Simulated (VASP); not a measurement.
A run of VASP 6.6.1:

The input INCAR:

```
PREC = Accurate
ENCUT = 520
EDIFF = 1E-6
ISMEAR = -1
SIGMA = 0.1
LREAL = False
LASPH = True
NELM = 150
ALGO = Normal
ISIF = 2
LWAVE = False
LCHARG = True
LMAXMIX = 4
LDAU = True
LDAUTYPE = 2
LDAUL = 2 -1
LDAUU = 6.2 0
LDAUJ = 0 0
LDAUPRINT = 1
GGA = RP
LELF = True
LVHAR = True
NBANDS = 16
```

KPOINTS

```
regular mesh
0
Gamma
  9 9 8
```

Contents of POSCAR:

```
TiS
1.0
    3.2230144121      0.0000000000      0.0000000000
   -1.6115072061      2.7912123577      0.0000000000
    0.0000000000      0.0000000000      3.1735829678
Ti S
1 1
Direct
    0.6666666667      0.3333333333      0.0000000000
    0.0000000000      0.0000000000      0.5000000000
```

Potentials or basis: VASP PAW PBE potentials, release 64 (Ti_sv, S).

Launch:

```console
$ cat potpaw_PBE.64/Ti_sv/POTCAR potpaw_PBE.64/S/POTCAR > POTCAR
$ mpirun -np 1 vasp_std > vasp.out
```

Hardware: 1 thread of Intel(R) Xeon(R) 6975P-C (Granite Rapids) (shared host).

Problem. How long does it take, and how much memory?

Solution. Run time: 9 s on 1 thread of Intel(R) Xeon(R) 6975P-C (Granite Rapids), with other jobs on the host, peak memory 0.15 GiB. Counts: scf iterations 15, k points 60.
